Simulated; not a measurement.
# Ba2N: convergence with ecutrho ratio

Input of the first run (ecutrho ratio 4); the others differ in this setting and in those tied to it:

The input input.yaml:

```yaml
crystal:
  lattice:
    - [2.0145, 1.1630721173, 7.475]
    - [-2.0145, 1.1630721173, 7.475]
    - [0.0, -2.3261442346, 7.475]
  atoms:
    - { symbol: Ba, position: [0.72997, 0.746416, 0.7236] }
    - { symbol: Ba, position: [0.263531, 0.26839, 0.269918] }
    - { symbol: "N", position: [-0.014948, -0.00153, 0.019005] }
hamiltonian:
  xc: pbe
  pseudopotentials: { kind: nc, accuracy: standard }
kpoints:
  mp_grid: { grid: [6, 6, 6] }
scf:
  occupations: { method: fermi_dirac, width: 0.1 }
output:
  forces: true
  stress: true
  eigenvalues: true
basis:
  ecutrho_ratio: 4
```

Potentials or basis: PseudoDojo standard (PBE files).

Run with:

```console
$ dft run input.yaml --threads 2 --pin off --max-ram 5632MiB --backend cpu --events-out ev --progress --plain --runs-dir out
```

The cell isn't the ideal one: atoms moved at random, drawn with an rms of 0.05 Å.

Hardware: 2 threads of Intel(R) Xeon(R) Processor @ 2.50GHz (Skylake/Cascade Lake), on a shared host.

```tsv
ecutrho ratio	energy less the tightest run, at zero smearing (meV/atom)	SCF cycles	CPU time (s)	peak memory (GiB)
4	0.00	9	160	0.88
5	0.00	9	160	0.92
6	0.00	9	160	1
8	0.00	9	170	1.1
10	0.00	9	170	1.2
12	0.00	9	170	1.4
```

Against the tightest run, the energy stays within 1 meV/atom from 4 on. The tightest run that finished is the yardstick and may itself not be fully converged.

The run has no spin-orbit coupling, so splittings on Ba are missing.
